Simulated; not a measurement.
The system is SrCo2P2.

```xyz
5
Lattice="-1.8970 1.8970 5.8050 1.8970 -1.8970 5.8050 1.8970 1.8970 -5.8050" Properties=species:S:1:pos:R:3 pbc="T T T"
Sr    0.0000    0.0000    0.0000
Co    1.8970    0.0000    2.9025
Co    0.0000    1.8970    2.9025
P     0.0000    0.0000    7.5175
P     0.0000    0.0000    4.0925
```

Base run:

* Program: an electronic-structure code
* Functional: LDA
* Potentials or basis: built-in PAW
* Cutoff: 420 eV (not typed: the program's choice for these potentials)
* k mesh: 10 × 10 × 10
* Occupations: fermi-dirac, width 0.05 eV
* Spin: collinear spin, ferromagnetic start
* Starting moments: [0.0, 2.0, 2.0, 0.0, 0.0] μB
* Hubbard terms: Co d U = 1 eV

Its results: band gap on the k mesh none (metal or under the smearing width); pressure -10.6 GPa; net moment 0.71 μB per cell; site moments Sr +0.01; Co +0.36; P -0.00 μB; largest force 1.205 eV/Å.

Task: The run is repeated on the same cell with these changes: hubbard terms from Co d U = 1 eV to none; hubbard projectors from ortho-atomic (the default) to none. What comes out?

Result: Band gap on the k mesh none (metal or under the smearing width); pressure -10.4 GPa; net moment 0.55 μB per cell; site moments Sr +0.00; Co +0.27; P -0.00 μB; largest force 1.064 eV/Å.

Caveats: the PAW data sets come from PBE, with cores solved anew for the run's functional, which leaves a small shift of forces and pressure; forces of over 1 eV/Å show positions far from the minimum, so gaps and moduli don't describe the material at rest; the density of states is complete only up to the lowest level of the last band computed; the magnetic or orbital state may not be the lowest (some runs); the U is typed as a test and isn't derived for this compound (some runs).

Cost: of two timed runs behind this (inputs of 5 atoms), the shorter took 68 s of wall time and the longer 7.2 min, on 2 threads of Arm Neoverse V2. Launch command: `dft run input.yaml --threads 2 --pin off --max-ram 5632MiB --backend cpu --events-out ev --progress --plain --runs-dir out`. The hosts were shared with other jobs. The program was a development build.
